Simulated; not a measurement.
# CaGaSiH: a short trajectory by PAW and LAPW

How do the atoms of CaGaSiH move (20 steps of 0.5 fs at constant energy, with velocities drawn for 300 K), by PAW and LAPW? Both runs start alike, so that frozen cores can be judged against all electrons.

Method: DFT PBE, scalar-relativistic.

## Step 1: The starting structure

The cell holds 4 atoms (CaGaHSi): a = 4.091 Å, b = 4.091 Å, c = 4.763 Å, α = 90.00°, β = 90.00°, γ = 120.00°.

Structure file:

```
CELL_PARAMETERS angstrom
4.09110 0.00000 0.00000
-2.04555 3.54300 0.00000
0.00000 0.00000 4.76280
ATOMIC_POSITIONS crystal
Ca 0.33333 0.66667 0.00000
Ga 0.00000 0.00000 0.55680
Si 0.66667 0.33333 0.43370
H 0.00000 0.00000 0.92500
```

The cell comes from a crystallographic database entry that wasn't checked; take it as a given geometry, which may be far from equilibrium.

## Step 2: Frozen-core PAW

The input, input.yaml:

```yaml
crystal:
  lattice:
    - [4.0911, 0.0, 0.0]
    - [-2.04555, 3.5429965294, 0.0]
    - [0.0, 0.0, 4.7628]
  atoms:
    - { symbol: Ca, position: [0.3333333333, 0.6666666667, 0.0] }
    - { symbol: Ga, position: [0.0, 0.0, 0.5568] }
    - { symbol: Si, position: [0.6666666667, 0.3333333333, 0.4337] }
    - { symbol: H, position: [0.0, 0.0, 0.925] }
kpoints:
  mp_grid: { grid: [5, 5, 4] }
scf:
  occupations: { method: fermi_dirac, width: 0.08 }
hamiltonian:
  xc: pbe
  pseudopotentials: { kind: paw }
output:
  forces: true
  stress: true
md:
  timestep: 0.5
  n_steps: 20
  ensemble: nve
  temperature: 300
  initial_velocities: maxwell_boltzmann
  seed: 166785
```

Command:

```
$ dft run input.yaml --threads 2 --pin off --max-ram 6144MiB --backend cpu --events-out ev --progress --plain --runs-dir out
```

## Step 6: All-electron LAPW

input.yaml, as its differences from that of step 2:

```diff
@@ -16,3 +16,3 @@
   xc: pbe
-  pseudopotentials: { kind: paw }
+  pseudopotentials: { kind: all_electron, lapw: { basis_error: 0.001 } }
 output:
```

(Steps that only read results are left out.)

What does the calculation give? Wanted: PAW: temperature, first and last step; PAW: temperature, second half; PAW: potential energy, second half; PAW: largest change of the total energy; PAW: mean square displacement, second half; LAPW: temperature, first and last step; LAPW: temperature, second half; LAPW: potential energy, second half; LAPW: largest change of the total energy.

The runs gave:

| quantity | value |
| --- | --- |
| PAW: length | 20 steps of 0.5 fs |
| PAW: temperature, first and last step | 300 and 162 K |
| PAW: temperature, second half | mean 197 K, from 162 to 243 K |
| PAW: potential energy, second half | +10 meV/atom from this run's first step |
| PAW: largest change of the total energy | 0.01 meV/atom |
| PAW: mean square displacement, second half | H 0.024, Si 0.002, Ca 0.001, Ga 0.000 Å² |
| LAPW: length | 20 steps of 0.5 fs |
| LAPW: temperature, first and last step | 300 and 162 K |
| LAPW: temperature, second half | mean 197 K, from 162 to 243 K |
| LAPW: potential energy, second half | +10 meV/atom from this run's first step |
| LAPW: largest change of the total energy | 0.01 meV/atom |
| LAPW: mean square displacement, second half | H 0.024, Si 0.002, Ca 0.001, Ga 0.000 Å² |

The temperature starts at 300 K and averages 197 K in the second half, where it still falls, from 243 to 162 K. The total energy strays from its start by at most 0.01 meV/atom, under 0.1 % of the mean kinetic energy, so a step of 0.5 fs is short enough over this time. No atom gets farther than 0.17 Å from its start, with the drift of the whole removed, against a typical distance of 2.1 Å between sites at the start. From the same start the temperatures of the two runs stay within 0.3 K of each other. Averages from a run of 10 fs with 4 atoms are rough. The nuclei move classically, without zero-point motion, which matters most for hydrogen. LAPW took about 9 times as long as PAW (7.6 min against 49 s, on a shared host and with the outputs that each input asks for).

Hardware for the timed runs behind this: 2 threads of Arm Neoverse V1. The machines were shared, and the program was a development build.
